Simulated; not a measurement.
# Al2O3 (R-3): single point with PBE

Aim: the single point of Al2O3 with PBE.

Program: an electronic-structure code. These are calculated values, not measurements. Logs are shortened: lines on timing, memory, paths and dates and some standing lists are left out, and cuts for length are marked.

## (1) Starting point

It takes space group R-3 (No. 148, trigonal). The conventional cell has a = 4.798 Å, b = 4.798 Å, c = 13.388 Å, α = 90.00°, β = 90.00°, γ = 120.00°. Around Al (site symmetry 3) lie 6 O at 1.83 to 2.00 Å. Al (site symmetry -3) has 6 O at 1.92 Å as nearest neighbours. Al (site symmetry -3) has 6 O at 1.91 Å as nearest neighbours. Around O (site symmetry 1) lie 4 Al at 1.83 to 2.00 Å.

Measurements of this composition are mostly on another form, of space group No. 167.

## (2) Single point, PBE

Input file input.yaml:

```yaml
crystal:
  lattice:
    - [2.3988000139, 1.3849478338, 4.4627087]
    - [-2.3988000139, 1.3849478338, 4.4627087]
    - [0.0, -2.7698956675, 4.4627087]
  atoms:
    - { symbol: Al, position: [0.69319815, 0.69319815, 0.69319815] }
    - { symbol: Al, position: [0.30680185, 0.30680185, 0.30680185] }
    - { symbol: Al, position: [0.5, 0.5, 0.5] }
    - { symbol: Al, position: [0.0, 0.0, 0.0] }
    - { symbol: O, position: [0.10797252, 0.39603771, 0.72036147] }
    - { symbol: O, position: [0.27963853, 0.89202748, 0.60396229] }
    - { symbol: O, position: [0.60396229, 0.27963853, 0.89202748] }
    - { symbol: O, position: [0.39603771, 0.72036147, 0.10797252] }
    - { symbol: O, position: [0.72036147, 0.10797252, 0.39603771] }
    - { symbol: O, position: [0.89202748, 0.60396229, 0.27963853] }
hamiltonian:
  xc: pbe
  pseudopotentials: { kind: paw }
kpoints:
  mp_grid: { grid: [7, 7, 7] }
scf:
  occupations: { method: gaussian, width: 0.014 }
output:
  forces: true
  stress: true
  eigenvalues: true
```

Potentials or basis: built-in PAW.

Launch:

```sh
dft run input.yaml --threads 4 --pin off --max-ram 11264MiB --backend cpu --events-out ev --progress --plain --runs-dir out
```

The program printed:

```text
Warning: RAYON_NUM_THREADS=4 ignored (pool sized by the plan → 4); use --threads N
Engine: dft, aarch64-unknown-linux-gnu
Pseudopotentials: kind: paw
Pseudopotential: Al, paw, valence charge 3, recommended cutoff 420 eV (normal), Al.paw
Pseudopotential: O, paw, valence charge 6, recommended cutoff 420 eV (normal), O.paw
Functional definition: PBE
  parameter kappa = 0.804
  parameter beta = 0.06672455060314922
  exchange = pbe_x(kappa = kappa, mu = beta*pi^2/3)
  correlation = pbe_c(beta = beta)
Crystal: 10 atoms, lattice volume = 88.956 Å³
Basis set: ecut = 420 eV, 1725 PW (Γ), exchange–correlation on 72×72×72 points (8 copies of the dense FFT grid, shifted against one another)
Bands: 34, of which v1, the nominal top of the filled ones, is band 24 counted from 1 (23 counted from 0)
Symmetry: 6 space group operations
Space group: R-3 (ITA 148), of the structure as read, at distance tolerance 4.5e-5 Å
k-points: 60 of 343
Non-local potential: Al, projectors of the file, l = 0: 2, l = 1: 2, l = 2: 1
Non-local potential: O, projectors of the file, l = 0: 2, l = 1: 2, l = 2: 1
PAW form: soft (Blöchl's): semilocal exchange-correlation on the pseudo side does not see the compensation charge
PAW one-centre angular grid: Al, 110 points (default); XC on 64 Gauss nodes
PAW one-centre angular grid: O, 110 points (default); XC on 64 Gauss nodes
Initial density: superposition of atomic densities (neutral atoms: chi_scale 0, normalization atom), corrected by the library's trained network
Initial wavefunctions: pseudopotential atomic-orbital guess
Functional: x = pbe(κ = 0.804, μ = 0.2195149727645171), c = pbe(β = 0.06672455060314922)
SCF iter   1: F=—  HF=-5568.889984 eV  |F-HF|=—  |Δ(HF+E_count)|=         —  Δρ=2.19e-3  dr2=2.40e-3  ethr=1.77e-3  ⟨swp⟩=7.7  Hψ=11134  notcnv=0  defer=5
preconditioner: auto → Resta (q_TF=auto, 2.462 Å⁻¹)  ε∞=3.5  [insulator: Δε(μ)=6.066 eV  Ē_g=17.409 eV  σ=0.014 eV  W_gap=1.00  n_scr=20 (ndim 8)  ℏωp=27.3 eV  f_vac=0.004  D(μ)=0.00/eV (n_scr^D=0)  ε∞_Penn≈3.5]
SCF iter   2: F=—  HF=-5568.890705 eV  |F-HF|=—  |Δ(HF+E_count)|=   7.21e-4  Δρ=1.16e-3  dr2=6.64e-4  ethr=5.00e-6  ⟨swp⟩=2.5  Hψ=4309  notcnv=0  defer=224
SCF iter   3: F=—  HF=-5568.891220 eV  |F-HF|=—  |Δ(HF+E_count)|=   5.15e-4  Δρ=2.59e-4  dr2=4.31e-5  ethr=1.38e-6  ⟨swp⟩=2.0  Hψ=3272  notcnv=0  defer=164
automatic band count: iteration 3 solves 33 bands in place of 34: the levels show a gap, and the empty bands left out lie too high to hold charge; the band table lists the bands solved (type scf.n_extra_bands for more)
SCF iter   4: F=—  HF=-5568.891244 eV  |F-HF|=—  |Δ(HF+E_count)|=   2.34e-5  Δρ=8.07e-5  dr2=4.60e-6  ethr=8.98e-8  ⟨swp⟩=2.0  Hψ=2958  notcnv=0  defer=164
SCF iter   5: F=—  HF=-5568.891246 eV  |F-HF|=—  |Δ(HF+E_count)|=   2.25e-6  Δρ=2.98e-5  dr2=6.10e-7  ethr=9.59e-9  ⟨swp⟩=2.0  Hψ=2898  notcnv=0  defer=164
SCF iter   6: F=-5568.891246 eV  HF=-5568.891246 eV  |F-HF|=4.30e-8  |Δ(HF+E_count)|=   4.24e-8  Δρ=6.10e-6  dr2=2.43e-8  ethr=2.08e-10  ⟨swp⟩=11.2  Hψ=9916  notcnv=0
SCF 1 converged in 6 iterations: F = -5568.891246 eV  dr2 = 2.43e-8
SCF converged after 6 iterations
Free energy (F): -5568.891246 eV
Harris-Foulkes:  -5568.891246 eV  (|F-HF|=4.30e-8)
Internal energy: -5568.891246 eV  (E = F + TS)
E sigma→0 (E₀):  -5568.891246 eV
Fermi energy:    10.015744 eV
--- Per-component energies (eV) ---
  E_band       = 33.629183
  E_kinetic    = 1184.863707
  E_local      = -2145.318211  (includes V_loc(G=0)·N_el)
  E_nonlocal   = 324.668650
  E_hartree    = 800.318175
  E_xc         = -614.060883
  E_vxc        = -697.607359  (∫ρ·V_xc dr)
  E_paw        = -2822.007609  (= ΣΔE_a)
  E_vpaw       = -233.629975  (= ΣTr[D̂ρ^β])
  E_aug_tail   = 0.015196  (compensation charges beyond the density's cutoff)
  E_ewald      = -2297.370271
  E_smearing   = -0.000000  (= −TS)
  E_closure    = -0.000000  (closes the sum)
  Σ components = -5568.891246   (vs F -5568.891246, Δ=0.00e0)
--- Forces (eV/Å), atoms counted from 1 ---
  atom   1  Al    -0.00000000     0.00000000     0.04787458
  atom   2  Al     0.00000000    -0.00000000    -0.04787458
  atom   3  Al     0.00000000     0.00000000    -0.00000000
  atom   4  Al     0.00000000     0.00000000     0.00000000
  atom   5  O      0.02118791    -0.09132262     0.23054278
  atom   6  O     -0.06849376    -0.06401058    -0.23054278
  atom   7  O      0.08968167    -0.02731205    -0.23054278
  atom   8  O     -0.08968167     0.02731205     0.23054278
  atom   9  O      0.06849376     0.06401058     0.23054278
  atom  10  O     -0.02118791     0.09132262    -0.23054278
  max |Σ_I F_I| component: 4.16e-17 eV/Å
--- Stress (GPa, compression-positive) ---
        8.103290       0.000010      -0.000000
       -0.000010       8.103290      -0.000000
       -0.000000      -0.000000       7.863359
  P = ⅓ Tr σ = 8.0233 GPa (80.233 kbar)
--- Band table (eV; the first three rows and the last of 60) ---
  k-point 0: bands = ["-12.2188", "-9.8385", "-9.4983", "-9.4983", "-9.4842", "-9.4842", "0.3720", "1.4871", "1.9080", "1.9080", "2.1928", "2.5146", "2.5146", "3.9200", "4.1976", "5.5944", "5.5944", "5.9977", "5.9977", "6.2096", "6.2096", "6.9390", "6.9650", "6.9650", "13.0524", "16.0195", "17.9031", "18.7213", "18.7213", "18.7820", "19.4023", "19.7838", "19.7838"]
  k-point 1: bands = ["-12.1180", "-9.8773", "-9.6884", "-9.6390", "-9.4052", "-9.3695", "0.4329", "1.3511", "1.7061", "1.8603", "2.3848", "2.7187", "2.8624", "4.1838", "4.5246", "5.2878", "5.4531", "5.8696", "5.9990", "6.0456", "6.1000", "6.7039", "6.9291", "6.9692", "13.5114", "16.3352", "17.4704", "18.3140", "18.5733", "18.8279", "19.2615", "19.7008", "20.0352"]
  k-point 2: bands = ["-11.8290", "-10.2420", "-9.7727", "-9.7018", "-9.3996", "-9.3210", "0.5860", "1.0589", "1.7948", "1.9834", "2.3321", "3.3564", "3.5742", "4.5316", "4.7959", "4.8829", "5.1276", "5.3667", "5.6911", "5.9621", "6.1096", "6.4440", "6.8403", "6.8971", "14.5454", "16.8600", "16.9401", "17.6050", "18.1147", "18.6436", "19.1281", "19.3692", "19.8558"]
  k-point 59: bands = ["-11.7323", "-10.4454", "-9.7731", "-9.7016", "-9.3682", "-9.3274", "0.9792", "1.5303", "2.2161", "2.4410", "2.7889", "2.8865", "3.3507", "4.0012", "4.2527", "4.6916", "4.9505", "5.2253", "5.6653", "5.7397", "6.0200", "6.1107", "6.7186", "6.8664", "15.5218", "15.7281", "17.5733", "18.3001", "18.8058", "19.1136", "19.2535", "19.4943", "19.9464"]
```

It took 2.8 s on 4 threads of Arm Neoverse V1, shared host; peak memory 0.46 GiB.

What came out:

```yaml
Free_energy: -5568.8912 eV
Pressure: 8.0 GPa
Largest_force: 0.249 eV/Å
Band_gap_on_the_k_mesh: 6.07 eV, indirect (least direct gap 6.09 eV)
```

Forces on the atoms (eV/Å):
```
Al   0.000  0.000  0.048
Al   0.000  0.000 -0.048
Al   0.000  0.000  0.000
Al   0.000  0.000  0.000
O    0.021 -0.091  0.231
O   -0.068 -0.064 -0.231
O    0.090 -0.027 -0.231
O   -0.090  0.027  0.231
O    0.068  0.064  0.231
O   -0.021  0.091 -0.231
```

Stress tensor (GPa, compression positive):
```
8.10 0.00 0.00
0.00 8.10 0.00
0.00 0.00 7.86
```

Caveat: odd divisions of the mesh miss points on the zone boundary, where band edges often lie, so the gap on the mesh can be too wide; the pressure holds a Pulay correction of +0.8 GPa for the finite cutoff.
